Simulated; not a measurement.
The cell is PNO (I2_12_12_1) from a database of computed structures; cell and atoms were relaxed with r2SCAN. The symmetry is I2_12_12_1 (No. 24, orthorhombic); conventional cell a = 4.446 Å, b = 4.772 Å, c = 7.024 Å, 12.42 Å³ an atom. P is surrounded by 2 N at 1.56 Å and 2 O at 1.60 Å; N is surrounded by 2 P at 1.56 Å; O is surrounded by 2 P at 1.60 Å.

```cif
data_structure
_symmetry_space_group_name_H-M 'I2_12_12_1'
_symmetry_Int_Tables_number 24
_cell_length_a 4.4457
_cell_length_b 4.7721
_cell_length_c 7.0244
_cell_angle_alpha 90.000
_cell_angle_beta 90.000
_cell_angle_gamma 90.000
_cell_volume 149.03
loop_
_atom_site_label
_atom_site_type_symbol
_atom_site_symmetry_multiplicity
_atom_site_Wyckoff_symbol
_atom_site_fract_x
_atom_site_fract_y
_atom_site_fract_z
_atom_site_occupancy
P1 P 4 c 0.50000 0.75000 0.86094 1
N1 N 4 a 0.64458 0.00000 0.75000 1
O1 O 4 b 0.25000 0.87537 0.00000 1
```

The questions ask for values computed with an electronic-structure code on this geometry. (Simulation; spin polarisation is off.)

Question: Is there a gap with PBE, and of what kind?

Answer: With PBE the valence top lies at X and the conduction bottom at Γ, 5.25 eV higher; the smallest vertical gap, at Γ, is 5.71 eV.

Question: What does HSE06 give for the gap (4×4×4 mesh)?

Answer: With HSE06 the valence top lies at X and the conduction bottom at Γ, 6.74 eV higher; the smallest vertical gap, at Γ, is 7.25 eV. The gap differs by +1.49 eV from PBE's.

Question: Estimate the gap with DDH-PBE0 on 4×4×4.

Answer: The DDH-PBE0 gap is indirect, 8.10 eV (X to Γ), below the direct gap of 8.62 eV at Γ. The share of exact exchange is 0.314. The gap differs by +2.84 eV from PBE's.

Question: Order these levels by the gap that they give, smallest first.
A. DDH-PBE0
B. r2SCAN
C. PBE0
D. LDA
E. r2SCAN0
F. PBE
G. HSE06

Answer: D (5.05 eV), F (5.25 eV), B (5.81 eV), G (6.74 eV), C (7.51 eV), E (7.84 eV), A (8.10 eV).

Question: Roughly how does the cost of the DDH-PBE0 run (4×4×4) compare with r2SCAN's (8×8×8)?

Answer: About 4 times as much (2.7 core-minutes against 40 core-seconds, on 4 threads of Arm Neoverse V2, with other jobs on the host).

Question: What are ε∞ and the Born charges with PBE?

Answer: The electronic dielectric tensor ε∞ is 2.93, 3.47 and 3.15 along x, y and z. Born charges, averaged over directions: P +4.14, N -2.18, O -1.96 e.

Question: Relaxed again with PBEsol, is the cell stable at the zone centre, and where do its optical modes lie?

Answer: All optical modes at Γ are real, from 216 to 1252 cm⁻¹ without the longitudinal term; this says nothing of other wave vectors. With the long-range field the highest mode reaches 1435 cm⁻¹.

Question: What do these levels agree on?

Answer: r2SCAN covers 37 % of the step from PBE to HSE06, while HSE06 needs about 2.3 times r2SCAN's rough cost (on a coarser mesh). All these functionals give a gap of the same kind, indirect.
